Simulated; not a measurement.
## YSb: what relativity and spin–orbit coupling change

```yaml
crystal:
  lattice:
    - [0.00000, 3.10579, 3.10579]
    - [3.10579, 0.00000, 3.10579]
    - [3.10579, 3.10579, 0.00000]
  atoms:
    - { symbol: Y, position: [0.50000, 0.50000, 0.50000] }
    - { symbol: Sb, position: [0.00000, 0.00000, 0.00000] }
```

Atoms are numbered in the order listed.

The conventional cell has a = 6.212 Å, b = 6.212 Å, c = 6.212 Å, α = 90.00°, β = 90.00°, γ = 90.00°. Y (atom 1) is surrounded by 6 Sb at 3.11 Å. Sb (atom 2) is surrounded by 6 Y at 3.11 Å.

The cell is the one relaxed in the Materials Project (mp-215), not relaxed further here; entries there can be hypothetical.

One fixed cell is solved with PBE by frozen-core PAW under different relativistic treatments. Pressure is positive in compression.

Numerical set-up: a Γ-centred 10×10×10 k mesh, Fermi–Dirac smearing of 0.05 eV, cutoff 420 eV, no spin polarisation.

| setting | P (GPa) | lowest level at Γ above −25 eV, from the valence-band top or, without a gap, the Fermi level (eV) |
| --- | --- | --- |
| scalar-relativistic | ? | ? |
| with spin–orbit coupling | -0.26 | -23.95 |

Q: What belongs in the row "scalar-relativistic", column "P (GPa)"?

A: -0.21.

Q: Give the missing entry: row "scalar-relativistic", column "lowest level at Γ above −25 eV, from the valence-band top or, without a gap, the Fermi level (eV)".

A: -22.95.

Run times: of two timed runs behind this (inputs of 2 atoms), the shorter needed 13 s of wall time and the longer 27 s, on one thread (processor not recorded). The program was a development build.
